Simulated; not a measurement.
LuPO$_{4}$ in the program, relaxation

input.yaml:

```yaml
crystal:
  lattice:
    - [-3.428709, 3.428709, 3.00965]
    - [3.428709, -3.428709, 3.00965]
    - [3.428709, 3.428709, -3.00965]
  atoms:
    - { symbol: Lu, position: [0.875, 0.125, 0.75] }
    - { symbol: Lu, position: [0.125, 0.875, 0.25] }
    - { symbol: P, position: [0.625, 0.375, 0.25] }
    - { symbol: P, position: [0.375, 0.625, 0.75] }
    - { symbol: O, position: [0.6478, 0.2193, 0.4285] }
    - { symbol: O, position: [0.2193, 0.2908, 0.5715] }
    - { symbol: O, position: [0.2908, 0.2193, 0.0715] }
    - { symbol: O, position: [0.2193, 0.6478, 0.9285] }
    - { symbol: O, position: [0.3522, 0.7807, 0.5715] }
    - { symbol: O, position: [0.7807, 0.3522, 0.0715] }
    - { symbol: O, position: [0.7092, 0.7807, 0.9285] }
    - { symbol: O, position: [0.7807, 0.7092, 0.4285] }
  symmetry: { tolerance: 0.0003 }
kpoints:
  mp_grid: { grid: [4, 4, 4], shift: [0, 0, 0] }
magnetization:
  spin_polarized: false
scf:
  occupations: { method: fermi_dirac, width: 0.0821 }
  lower_state_search: "off"
hamiltonian:
  pseudopotentials: { kind: paw }
  xc: pbe
basis:
  ecutwfc: 420
  fft_grid_basis: typed
relax:
  max_steps: 80
  cell: { p_target: 0.0 }
  f_tol: 0.03
output:
  forces: true
  stress: true
  eigenvalues: true
  bader: true
  populations: true
  elf: true
  write_potential: true
  volumetric_format: npy
  dos:
    e_range: [-12, 8]
    de: 0.05
    projected: { site_lists: { Lu: [Lu], O: [O], P: [P] } }
  write_density: true
checkpoint:
  read: saved_state
```

The command:

```bash
dft run input.yaml --threads 2 --pin off --max-ram 2560MiB --backend cpu --events-out ev --progress --plain --runs-dir out
```

Origin of the cell: a database entry, scaled a little.

The saved state is a converged single point of the same cell.

Excerpt of the output:

```
SCF iter   1: F=—  HF=-35531.361670 eV  Δρ=1.49e-3  dr2=1.06e-3
SCF iter   2: F=—  HF=-35531.364127 eV  Δρ=7.70e-4  dr2=3.23e-4
SCF iter   3: F=—  HF=-35531.365081 eV  Δρ=1.97e-4  dr2=7.05e-5
SCF iter   4: F=—  HF=-35531.365122 eV  Δρ=9.98e-5  dr2=8.24e-6
SCF iter   5: F=—  HF=-35531.365115 eV  Δρ=8.40e-5  dr2=2.84e-6
SCF iter   6: F=—  HF=-35531.365129 eV  Δρ=1.22e-5  dr2=1.59e-7
SCF iter   7: F=-35531.365129 eV  HF=-35531.365129 eV  Δρ=1.99e-6  dr2=4.26e-9
relax step   1: F+E_penalty+E_count = -35531.365129 eV  Δ(F+E_penalty+E_count) = +0.000e0 eV  max|allowed force component| = 7.767e-1 eV/Å  Δτ_max = 0.0000 Å  P = +1.372 GPa  Ω = 141.526 Å³ […]
relax step   2: F+E_penalty+E_count = -35531.437420 eV  Δ(F+E_penalty+E_count) = -7.229e-2 eV  max|allowed force component| = 3.913e-1 eV/Å  Δτ_max = 0.0211 Å  P = +2.391 GPa  Ω = 140.040 Å³ […]
relax step   3: F+E_penalty+E_count = -35531.477113 eV  Δ(F+E_penalty+E_count) = -3.969e-2 eV  max|allowed force component| = 1.104e-1 eV/Å  Δτ_max = 0.0181 Å  P = +0.629 GPa  Ω = 141.256 Å³ […]
relax step   4: F+E_penalty+E_count = -35531.483670 eV  Δ(F+E_penalty+E_count) = -6.558e-3 eV  max|allowed force component| = 2.055e-2 eV/Å  Δτ_max = 0.0105 Å  P = -0.019 GPa  Ω = 141.935 Å³ […]
relax step   5: F+E_penalty+E_count = -35531.485806 eV  Δ(F+E_penalty+E_count) = -2.135e-3 eV  max|allowed force component| = 2.040e-2 eV/Å  Δτ_max = 0.0000 Å  P = +0.012 GPa  Ω = 141.935 Å³  stress off target by 4.60e-2 GPa […]
SCF 5 converged in 6 iterations: F = -35531.485806 eV  dr2 = 4.12e-11
basis re-selected at this cell: Δ(F+E_penalty+E_count) = -2.135e-3 eV, ΔP = +0.031 GPa vs the last step (what re-selecting the basis moved, of the pressure what is left beyond the Pulay corre […]
SCF converged after 6 iterations
Free energy (F): -35531.485806 eV
Harris-Foulkes:  -35531.485806 eV  (|F-HF|=1.24e-10)
Internal energy: -35531.485806 eV  (E = F + TS)
E sigma→0 (E₀):  -35531.485806 eV
Fermi energy:    11.100816 eV
--- Per-component energies (eV) ---
  E_band       = -121.686786
  E_kinetic    = 2411.864942
  E_local      = -17811.954137  (includes V_loc(G=0)·N_el)
  E_nonlocal   = 1598.146411
  E_hartree    = 7339.058408
  E_xc         = -1158.006489
  E_vxc        = -1402.410226  (∫ρ·V_xc dr)
  E_paw        = -17153.680618  (= ΣΔE_a)
  E_vpaw       = 404.528934  (= ΣTr[D̂ρ^β])
  E_aug_tail   = 0.020326  (compensation charges beyond the density's cutoff)
  E_ewald      = -10756.934649
  E_smearing   = -0.000000  (= −TS)
  Σ components = -35531.485806   (vs F -35531.485806, Δ=0.00e0)
--- Forces (eV/Å), atoms counted from 1 ---
  atom   1  Lu     0.000000     0.000000     0.000000
  atom   2  Lu     0.000000     0.000000     0.000000
  atom   3  P      0.000000     0.000000     0.000000
  atom   4  P     -0.000000     0.000000     0.000000
  atom   5  O      0.000000    -0.020396     0.016106
  atom   6  O      0.020396     0.000000     0.016106
  atom   7  O     -0.000000     0.020396     0.016106
  atom   8  O     -0.020396    -0.000000     0.016106
  atom   9  O     -0.000000     0.020396    -0.016106
  atom  10  O      0.020396     0.000000    -0.016106
  atom  11  O      0.000000    -0.020396    -0.016106
  atom  12  O     -0.020396    -0.000000    -0.016106
  max |Σ_I F_I| component: 1.36e-17 eV/Å
--- Stress (GPa, compression-positive) ---
        0.041096       0.000000       0.000000
        0.000000       0.041096      -0.000000
       -0.000000      -0.000000      -0.046013
  P = ⅓ Tr σ = 0.0121 GPa (0.121 kbar)
--- Relaxed structure (4 steps of the walk, 4 accepted, 1 SCFs on fresh bases) ---
  F+E_penalty+E_count = -35531.485806 eV   max|allowed force component| = 2.040e-2 eV/Å   (the final SCF, on the basis selected at the relaxed cell)
  cell:  # Å, volume = 141.9349 Å³
    - [-3.439823, 3.439823, 2.998865]
    - [3.439823, -3.439823, 2.998865]
    - [3.439823, 3.439823, -2.998865]
  atoms:
    - { symbol: Lu, position: [0.875000, 0.125000, 0.750000] }
    - { symbol: Lu, position: [0.125000, 0.875, 0.25] }
    - { symbol: P, position: [0.625, 0.375000, 0.25] }
    - { symbol: P, position: [0.375000, 0.625000, 0.750000] }
    - { symbol: O, position: [0.637855, 0.211928, 0.425927] }
    - { symbol: O, position: [0.211928, 0.286000, 0.574073] }
    - { symbol: O, position: [0.286000, 0.211928, 0.074073] }
    - { symbol: O, position: [0.211928, 0.637855, 0.925927] }
    - { symbol: O, position: [0.362145, 0.788072, 0.574073] }
    - { symbol: O, position: [0.788072, 0.362145, 0.074073] }
    - { symbol: O, position: [0.714000, 0.788072, 0.925927] }
    - { symbol: O, position: [0.788072, 0.714000, 0.425927] }
--- Löwdin populations: 12 sites ---
  site symbol       q [e]
     0     Lu     23.8520
     1     Lu     23.8520
     2      P      2.8383
     3      P      2.8383
     4      O      6.7209
     5      O      6.7209
     6      O      6.7209
     7      O      6.7209
     8      O      6.7209
     9      O      6.7209
    10      O      6.7209
    11      O      6.7209
  spilling = 0.007888 (of n_electrons = 108.000000)
--- Bader charges: 12 sites ---
  site symbol  charge [e]  shift [e]
     0     Lu      2.2633     0.0007
     1     Lu      2.2633     0.0007
     2      P      3.7443     0.0068
     3      P      3.7443     0.0068
     4      O     -1.5019     0.0015
     5      O     -1.5019     0.0015
     6      O     -1.5019     0.0015
     7      O     -1.5019     0.0015
     8      O     -1.5019     0.0015
     9      O     -1.5019     0.0015
    10      O     -1.5019     0.0015
    11      O     -1.5019     0.0015
  estimated error of the sums over rays = 4.3e-4 e
```

Before:

Space group I4_1/amd (No. 141); the run's cell has a = 5.707 Å, b = 5.707 Å, c = 5.707 Å, α = 106.15°, β = 106.15°, γ = 116.35°. Shortest distances: O–P 1.54 Å, Lu–O 2.28 Å, O–O 2.45 Å, Lu–P 3.01 Å.

The relaxed structure.

Space group I4_1/amd (No. 141); the run's cell has a = 5.715 Å, b = 5.715 Å, c = 5.715 Å, α = 105.98°, β = 105.98°, γ = 116.70°. Shortest distances: O–P 1.56 Å, Lu–O 2.29 Å, O–O 2.42 Å, Lu–P 3.00 Å.

```yaml
Free_energy_lowered_by: 10.1 meV/atom
Volume_change: 0.29 %
Final_pressure: 0.01 GPa
Relaxation_steps_listed: 5
Gap_on_the_mesh: 5.83 eV
```

Caveats: no spin-orbit coupling, though heavy elements are present; the relaxation held the start's symmetry, so the end may be a saddle point.

It ran for 71 s on 2 threads of Arm Neoverse V1, on a shared host, peak memory 0.52 GiB, from a saved density.
